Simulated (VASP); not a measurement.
# BP (F-43m) in VASP: notebook

The runs below take BP through single point, with r2SCAN.

Everything below comes from runs of VASP 6.6.1. Logs are shortened: lines on timing, memory, paths and dates and some standing lists are left out, and cuts for length are marked.

## (1) The crystal as given

The structure is cubic, space group F-43m (No. 216). The conventional cell has a = 4.538 Å, b = 4.538 Å, c = 4.538 Å, α = 90.00°, β = 90.00°, γ = 90.00°. P (site symmetry -43m) is surrounded by 4 B at 1.97 Å. B (site symmetry -43m) has 4 P at 1.97 Å as nearest neighbours.

## (2) Single point, r2SCAN

Input file INCAR:

```
SYSTEM = BP
PREC = Accurate
ENCUT = 460
EDIFF = 0.001
ISMEAR = 0
SIGMA = 0.05
LREAL = .FALSE.
LASPH = .TRUE.
NELM = 100
ALGO = Normal
ISIF = 2
LWAVE = .FALSE.
LCHARG = .FALSE.
METAGGA = R2SCAN
LMIXTAU = .TRUE.
ADDGRID = .FALSE.
```

Input file KPOINTS:

```
regular mesh
0
G
  5 5 5
  0 0 0
```

Input file POSCAR:

```
BP
1.0
    0.0000000000      2.2690000000      2.2690000000
    2.2690000000      0.0000000000      2.2690000000
    2.2690000000      2.2690000000      0.0000000000
P B
1 1
Direct
    0.7500000000      0.7500000000      0.7500000000
    0.0000000000      0.0000000000      0.0000000000
```

Potentials or basis: VASP PAW PBE potentials, release 64 (P, B).

Run with:

```
cat potpaw_PBE.64/P/POTCAR potpaw_PBE.64/B/POTCAR > POTCAR
mpirun -np 1 vasp_std > vasp.out
```

OUTCAR:

```text
SYSTEM = BP
   PREC = Accurate
   ENCUT = 460
   EDIFF = 0.001
   ISMEAR = 0
   LREAL = .FALSE.
   LASPH = .TRUE.
   NELM = 100
   ISIF = 2
   METAGGA = R2SCAN

 Found     10 irreducible k-points:

 Following reciprocal coordinates:
            Coordinates               Weight
  0.000000  0.000000  0.000000      1.000000
  0.200000  0.000000  0.000000      8.000000
  0.400000  0.000000  0.000000      8.000000
  0.200000  0.200000  0.000000      6.000000
  0.400000  0.200000  0.000000     24.000000
 -0.400000  0.200000  0.000000     24.000000
   k-points           NKPTS =     10   k-points in BZ     NKDIM =     10   number of bands    NBANDS=      8
   number of dos      NEDOS =    301   number of ions     NIONS =      2
   total plane-waves  NPLWV =  13824
   dimension x,y,z NGX =    24 NGY =   24 NGZ =   24
   dimension x,y,z NGXF=    48 NGYF=   48 NGZF=   48
   ions per type =               1   1
   NGX,Y,Z   is equivalent  to a cutoff of  12.43, 12.43, 12.43 a.u.
   NGXF,Y,Z  is equivalent  to a cutoff of  24.87, 24.87, 24.87 a.u.
 SYSTEM =  BP
   PREC   = accura    normal or accurate (medium, high low for compatibility)
   ISTART =      0    job   : 0-new  1-cont  2-samecut
   ICHARG =      2    charge: 1-file 2-atom 10-const
   ISPIN  =      1    spin polarized calculation?
   LNONCOLLINEAR =      F non collinear calculations
   LSORBIT =      F    spin-orbit coupling
   LASPH  =      T    aspherical Exc in radial PAW
   ENCUT  =  460.0 eV  33.81 Ry    5.81 a.u.   5.61  5.61  5.61*2*pi/ulx,y,z
   NELM   =    100;   NELMIN=  2; NELMDL= -5     # of ELM steps
   EDIFF  = 0.1E-02   stopping-criterion for ELM
   LREAL  =      F    real-space projection
   EDIFFG = 0.1E-01   stopping-criterion for IOM
   NSW    =      0    number of steps for IOM
   IBRION =     -1    ionic relax: 0-MD 1-quasi-New 2-CG
   NFREE  =      0    steps in history (QN), initial steepest desc. (CG)
   ISIF   =      2    stress and relaxation
   ISYM   =      2    0-nonsym 1-usesym 2-fastsym
   POTIM  = 0.5000    time-step for ionic-motion
   TEBEG  =    0.0;   TEEND  =   0.0 temperature during run
   PSTRESS=    0.0 pullay stress
   NELECT =       8.0000    total number of electrons
   NUPDOWN=      -1.0000    fix difference up-down
   EMIN   =  10.00;   EMAX   =-10.00  energy-range for DOS
   EFERMI =   0.00;   METHOD = LEGACY
   ISMEAR =     0;   SIGMA  =   0.05  broadening in eV -4-tet -1-fermi 0-gaus
   EFERMI_NEDOS =   21; number of points for ismear=-14 and -15
   IALGO  =     38    algorithm
   IMIX   =      4    mixing-type and parameters
     AMIX     =   0.40;   BMIX     =  1.00
     AMIX_MAG =   1.60;   BMIX_MAG =  1.00
  volume/ion in A,a.u.               =      11.68        78.83
  Fermi-wavevector in a.u.,A,eV,Ry     =   1.145320  2.164342 17.847562  1.311759
  Thomas-Fermi vector in A             =   2.282009
   LORBIT       =      0    0 simple, 1 ext, 2 COOP (PROOUT), +10 PAW based schemes
   METAGGA = R2SCAN    functional components
   LHFCALC =     F    Hartree Fock is set to
   AEXX    =    0.0000 exact exchange contribution
   IVDW    =     0    specifies the selected vdW correction
   LEPSILON=     F    determine dielectric tensor
   LRPA    =     F    only Hartree local field effects (RPA)
 non-spin polarized calculation
 Gauss-broadening in eV      SIGMA  =   0.05
  energy-cutoff  :      460.00
  volume of cell :       23.36
 maximum number of plane-waves:       531
 NGX is ok and might be reduce to    24
   NGX = 11   NGY = 11   NGZ = 11

 number of electron       8.0000000 magnetization

 Free energy of the ion-electron system (eV)
  ---------------------------------------------------
  ext. energy  EPLUGINS =         0.00000000
  ---------------------------------------------------
  free energy    TOTEN  =       -17.25751077 eV

  energy without entropy =      -17.25751077  energy(sigma->0) =      -17.25751077

 E-fermi :   7.7111     XC(G=0): -11.4986

 val. band max:        7.4067156382   @ k =   0.0000   0.0000   0.0000
 cond. band min:       8.8409307790   @ k =   0.4000   0.4000   0.0000
 fundamental gap:      1.4342151409
 Fermi energy:         7.7111217418

 k-point     1 :       0.0000    0.0000    0.0000
  band No.  band energies     occupation
      1      -8.8634      2.00000
      2       7.4065      2.00000
      3       7.4067      2.00000
      4       7.4067      2.00000
      5      11.0346      0.00000
      6      11.0347      0.00000
      7      11.0347      0.00000
      8      15.4079      0.00000

 k-point     2 :       0.2000    0.0000    0.0000
  band No.  band energies     occupation
      1      -8.1128      2.00000
      2       3.5670      2.00000
      3       6.5001      2.00000
      4       6.5002      2.00000
      5      11.7774      0.00000
      6      12.2371      0.00000
      7      12.2372      0.00000
      8      17.2004      0.00000

 k-point     3 :       0.4000    0.0000    0.0000
  band No.  band energies     occupation
      1      -6.0891      2.00000
      2      -1.0416      2.00000
      3       5.6501      2.00000
      4       5.6503      2.00000
      5      11.5821      0.00000
      6      12.5055      0.00000
      7      12.5055      0.00000
      8      18.3645      0.00000

 k-point     4 :       0.2000    0.2000    0.0000
  band No.  band energies     occupation
      1      -7.8594      2.00000
      2       4.6421      2.00000
      3       5.1252      2.00000
      4       5.1253      2.00000
      5       9.8020      0.00000
      6      13.9687      0.00000
      7      14.4482      0.00000
      8      14.4483      0.00000

 k-point     5 :       0.4000    0.2000    0.0000
  band No.  band energies     occupation
      1      -6.2037      2.00000
      2       0.6405      2.00000
      3       3.8055      2.00000
      4       4.3491      2.00000
      5      10.4509      0.00000
      6      13.8886      0.00000
      7      15.2080      0.00000
      8      15.3819      0.00000

 k-point     6 :      -0.4000    0.2000    0.0000
  band No.  band energies     occupation
      1      -4.8720      2.00000
      2      -1.4437      2.00000
      3       2.6266      2.00000
      4       4.7695      2.00000
      5      11.0328      0.00000
      6      14.4828      0.00000
      7      14.8926      0.00000
      8      18.3245      0.00000

 [... further k-points ...]

------------------------ aborting loop because EDIFF is reached ----------------------------------------

  FORCE on cell =-STRESS in cart. coord.  units (eV):
  Direction    XX          YY          ZZ          XY          YZ          ZX
  --------------------------------------------------------------------------------------
  -------------------------------------------------------------------------------------
  Total        0.1250411      0.1250411      0.1250411     -0.0000000     -0.0000000     -0.0000000
  in kB        8.5749189      8.5749189      8.5749189     -0.0000000     -0.0000000     -0.0000000
  external PRESSURE =       8.5749189 kB  Pullay stress =       0.0000000 kB

 VOLUME and BASIS-vectors are now :
 -----------------------------------------------------------------------------
  energy-cutoff  :      460.00
  volume of cell :       23.36
      direct lattice vectors                 reciprocal lattice vectors
     0.000000000  2.269000000  2.269000000    -0.220361393  0.220361393  0.220361393
     2.269000000  0.000000000  2.269000000     0.220361393 -0.220361393  0.220361393
     2.269000000  2.269000000  0.000000000     0.220361393  0.220361393 -0.220361393

 POSITION                                       TOTAL-FORCE (eV/Angst)
 -----------------------------------------------------------------------------------
      3.40350      3.40350      3.40350         0.000000      0.000000      0.000000
      0.00000      0.00000      0.00000        -0.000000     -0.000000     -0.000000
 -----------------------------------------------------------------------------------
    total drift:                               -0.000000     -0.000000     -0.000000

  FREE ENERGIE OF THE ION-ELECTRON SYSTEM (eV)
  ---------------------------------------------------
  free  energy   TOTEN  =       -17.2575107703 eV

  energy  without entropy=      -17.2575107703  energy(sigma->0) =      -17.25751077
```

Wall time 4.4 s (1 thread of Intel Xeon 6975P-C (Granite Rapids), shared host); peak memory 0.12 GiB.

The run converged, but some of its settings lie outside the range that counts as converged, so its numbers aren't taken as properties of the crystal.

What came out:

* Free energy: -17.2575 eV
* Pressure: 0.9 GPa
* Band gap on the k mesh: 1.43 eV, indirect (least direct gap 3.63 eV)

Caveat: the k mesh is coarse (spacing up to 0.48 Å⁻¹), so the values aren't converged; the PAW data sets were made with another functional, which shifts forces and pressure a little; an odd mesh through Γ misses points on the zone boundary, where band edges often lie.

## (3) Single point, r2SCAN

INCAR is that of step 2.

KPOINTS is that of step 2.

Input file POSCAR:

```
BP
1.0
    0.0000000000      2.2690000000      2.2690000000
    2.2690000000      0.0000000000      2.2690000000
    2.2690000000      2.2690000000      0.0000000000
P B
1 1
Direct
    0.7505190000      0.7644060000      0.7695830000
   -0.0083380000     -0.0190460000     -0.0237920000
```

Potentials or basis: VASP PAW PBE potentials, release 64 (P, B).

Run with:

```
cat potpaw_PBE.64/P/POTCAR potpaw_PBE.64/B/POTCAR > POTCAR
mpirun -np 1 vasp_std > vasp.out
```

It took 12 s on 1 thread of Intel Xeon 6975P-C (Granite Rapids), shared host; peak memory 0.14 GiB.

The run converged, but some of its settings lie outside the range that counts as converged, so its numbers aren't taken as properties of the crystal.

Results:

```
Free energy            : -16.6091 eV
Pressure               : 7.4 GPa
Largest force          : 6.144 eV/Å
Band gap on the k mesh : none (metal or under the smearing width)
```

Caveat: the k mesh is coarse (spacing up to 0.48 Å⁻¹), so the values aren't converged; the PAW data sets were made with another functional, which shifts forces and pressure a little.

## (4) Single point, r2SCAN

Changes to INCAR since step 3:

```diff
@@ -3,3 +3,3 @@
 ENCUT = 460
-EDIFF = 0.001
+EDIFF = 1E-4
 ISMEAR = 0
```

KPOINTS is that of step 3.

Input file POSCAR:

```
BP
1.0
    0.0000000000      2.2690000000      2.2690000000
    2.2690000000      0.0000000000      2.2690000000
    2.2690000000      2.2690000000      0.0000000000
P B
1 1
Direct
    0.7500000000      0.7500000000      0.7500000000
    0.0000000000      0.0000000000      0.0000000000
```

Run with:

```
cat potpaw_PBE.64/P/POTCAR potpaw_PBE.64/B/POTCAR > POTCAR
mpirun -np 1 vasp_std > vasp.out
```

It took 6.8 s on 1 thread of Intel Xeon 6975P-C (Granite Rapids), shared host; peak memory 0.13 GiB.

The run converged, but some of its settings lie outside the range that counts as converged, so its numbers aren't taken as properties of the crystal.

What came out:

| Quantity | Value |
| --- | --- |
| Free energy | -17.2576 eV |
| Pressure | 0.6 GPa |
| Band gap on the k mesh | 1.43 eV, indirect (least direct gap 3.63 eV) |

Caveat: the k mesh is coarse (spacing up to 0.48 Å⁻¹), so the values aren't converged; the PAW data sets were made with another functional, which shifts forces and pressure a little; an odd mesh through Γ misses points on the zone boundary, where band edges often lie.
